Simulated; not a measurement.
A crystal relaxed with r2SCAN has space group Imma (No. 74) and a = 7.310 Å, b = 7.375 Å, c = 10.402 Å.

| atom | site | x | y | z |
| --- | --- | --- | --- | --- |
| Cs | 4e | 0.0000 | 0.7500 | 0.8724 |
| Xx | 4b | 0.5000 | 0.5000 | 0.0000 |
| W | 4d | 0.7500 | 0.2500 | 0.7500 |
| O | 4e | 0.0000 | 0.2500 | 0.8076 |
| O | 4e | 0.5000 | 0.7500 | 0.9365 |
| O | 16j | 0.6894 | 0.9315 | 0.1276 |

The r2SCAN gap is indirect, 3.26 eV (Γ–Y₀ (0.92 of the way from Γ) to Γ), below the direct gap of 3.36 eV at X. HSE06 gives an indirect gap of 4.22 eV, from Γ–Y₀ (0.92 of the way from Γ) to Γ; the least direct gap is 4.33 eV at X. Meshes: r2SCAN 6×6×6, HSE06 4×4×4. r2SCAN's ε∞ is 5.0, 4.7 and 4.8 along x, y and z.

**Question.** Which element is Xx?
A. Nb
B. Ta
C. Sb
D. V

**Answer.** B. Xx is Ta: CsTaWO6 (Imma) from a database structure. Cs is surrounded by 18 O at 3.21–3.75 Å; Ta is surrounded by 6 O at 1.96–1.98 Å; W is surrounded by 6 O at 1.90–1.92 Å; O is surrounded by 2 W at 1.92 Å and 3 Cs at 3.33–3.75 Å; O is surrounded by 2 Ta at 1.96 Å and 3 Cs at 3.21–3.72 Å; O is surrounded by 1 W at 1.90 Å and 1 Ta at 1.98 Å and 3 Cs at 3.27–3.74 Å.

Calculated for a static, non-magnetic cell.

No spin-orbit coupling is included; it can move band edges with weight on the heavy atoms by tenths of an eV.

Where an edge lies off the special points, it is a point of the mesh or the k point where a search put PBE's edge or least direct gap, reused for the other functionals, whose own edges may lie a little apart.

For a response run the program warns that the ground state's bands aren't all converged, so ε∞ carries an extra error.

Time and hardware: 7 timed runs behind this (inputs of 18 atoms) needed 23 s to 3.8 min of wall time each (median 43 s), on one NVIDIA H100 GPU, with 4 threads of AMD EPYC 7R13 (Zen 3). Of these: PBE band structure, 23 s; r2SCAN single point, 24 s; r2SCAN relaxation, 40 s; PBE relaxation, 43 s; HSE06 single point, 3.3 min. This isn't a like-for-like benchmark. The hosts were shared, so the times are rough. The program was a development build.
